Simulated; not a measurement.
An input and the part of its output that reports the observables at the nuclei.

The cell is a Materials Project structure (computed, not necessarily an observed phase).

```yaml
crystal:
  lattice:
    - [2.9622930701, 1.7102807014, 14.442777735]
    - [-2.9622930701, 1.7102807014, 14.442777735]
    - [0.0, -3.4205614029, 14.442777735]
  atoms:
    - { symbol: Ba, position: [0.363272, 0.363272, 0.363272] }
    - { symbol: Ba, position: [0.636728, 0.636728, 0.636728] }
    - { symbol: Ba, position: [0.186718, 0.186718, 0.186718] }
    - { symbol: Ba, position: [0.813282, 0.813282, 0.813282] }
    - { symbol: Ba, position: [0.087782, 0.087782, 0.087782] }
    - { symbol: Ba, position: [0.912218, 0.912218, 0.912218] }
    - { symbol: Lu, position: [0.275601, 0.275601, 0.275601] }
    - { symbol: Lu, position: [0.724399, 0.724399, 0.724399] }
    - { symbol: W, position: [0.447415, 0.447415, 0.447415] }
    - { symbol: W, position: [0.552585, 0.552585, 0.552585] }
    - { symbol: W, position: [0.0, 0.0, 0.0] }
    - { symbol: O, position: [0.868775, 0.868775, 0.340119] }
    - { symbol: O, position: [0.868775, 0.340119, 0.868775] }
    - { symbol: O, position: [0.340119, 0.868775, 0.868775] }
    - { symbol: O, position: [0.659881, 0.131225, 0.131225] }
    - { symbol: O, position: [0.131225, 0.131225, 0.659881] }
    - { symbol: O, position: [0.131225, 0.659881, 0.131225] }
    - { symbol: O, position: [0.426655, 0.426655, 0.894854] }
    - { symbol: O, position: [0.426655, 0.894854, 0.426655] }
    - { symbol: O, position: [0.894854, 0.426655, 0.426655] }
    - { symbol: O, position: [0.105146, 0.573345, 0.573345] }
    - { symbol: O, position: [0.573345, 0.573345, 0.105146] }
    - { symbol: O, position: [0.689842, 0.212979, 0.689842] }
    - { symbol: O, position: [0.689842, 0.689842, 0.212979] }
    - { symbol: O, position: [0.212979, 0.689842, 0.689842] }
    - { symbol: O, position: [0.787021, 0.310158, 0.310158] }
    - { symbol: O, position: [0.310158, 0.787021, 0.310158] }
    - { symbol: O, position: [0.310158, 0.310158, 0.787021] }
    - { symbol: O, position: [0.573345, 0.105146, 0.573345] }
kpoints:
  mp_grid: { grid: [4, 4, 4] }
scf:
  occupations: { method: fermi_dirac, width: 0.02 }
hamiltonian:
  xc: r2scan
  pseudopotentials: { kind: paw }
output:
  forces: true
  stress: true
  populations: true
  efg:
    quadrupole_moments_barn: { Ba: 0.236, Lu: 3.49, O: -0.02558 }
    contact_densities: true
  write_density: true
  write_potential: true
  elf: true
  volumetric_format: npy
```

```sh
dft run input.yaml --threads 1 --pin off --max-ram 3072MiB --backend cpu --events-out ev --progress --plain --runs-dir out
```

Of the output, the block on the nuclei alone is shown; the set-up, the SCF iterations, energies, forces and stress are cut. One atom of each set with nearly equal values is shown.

```
--- PAW observables at the nuclei: V_zz in 10²¹ V/m², potentials from the cell's mean, atoms counted from 1 ---
  atom   1  Ba V_zz =    -3.615596   η = 0.0000   by run symmetry: allowed   C_q = -20.6322 MHz
            electrostatic potential = -9626.003395 V   contact ρ = 2064263.690154 e/Å³
  atom   3  Ba V_zz =    +0.734394   η = 0.0000   by run symmetry: allowed   C_q = +4.1908 MHz
            electrostatic potential = -9625.595343 V   contact ρ = 2064261.726584 e/Å³
  atom   5  Ba V_zz =    -0.381279   η = 0.0000   by run symmetry: allowed   C_q = -2.1758 MHz
            electrostatic potential = -9626.334622 V   contact ρ = 2064264.364811 e/Å³
  atom   7  Lu V_zz =    +3.503558   η = 0.0000   by run symmetry: allowed   C_q = +295.6576 MHz
            electrostatic potential = -13870.522359 V   contact ρ = 6961532.722689 e/Å³
  atom   9  W  V_zz =    +7.911498   η = 0.0000   by run symmetry: allowed
            electrostatic potential = -14803.823761 V   contact ρ = 8818101.404954 e/Å³
  atom  11  W  V_zz =    +2.762263   η = 0.0000   by run symmetry: allowed
            electrostatic potential = -14803.202604 V   contact ρ = 8818096.475337 e/Å³
  atom  12  O  V_zz =    +1.492061   η = 0.0394   by run symmetry: allowed   C_q = -0.9229 MHz
            electrostatic potential = -627.641991 V   contact ρ = 2152.240229 e/Å³
  atom  18  O  V_zz =    +2.223723   η = 0.1084   by run symmetry: allowed   C_q = -1.3754 MHz
            electrostatic potential = -628.262884 V   contact ρ = 2151.874738 e/Å³
  atom  23  O  V_zz =    -1.819693   η = 0.3415   by run symmetry: allowed   C_q = +1.1255 MHz
            electrostatic potential = -627.877980 V   contact ρ = 2153.292272 e/Å³
```

The run took 5.3 min of wall time (5.3 min of CPU time) and 2.3 GiB at its peak, on 1 thread of Arm Neoverse V1 (aarch64; 8 cores open to the job, memory cap 3.0 GiB, no GPU), a shared host with a load of 0.7 a core.

At this cell the r2SCAN pressure is -7 GPa, so with r2SCAN the cell would shrink if it were relaxed. The entry's cell may itself be off. The largest force is 1.3 eV/Å, so the atoms aren't at the calculated equilibrium and relaxing them would move these values. Without spin–orbit coupling the gradients at and beside Lu and W can be off by some per cent, at some sites by more.
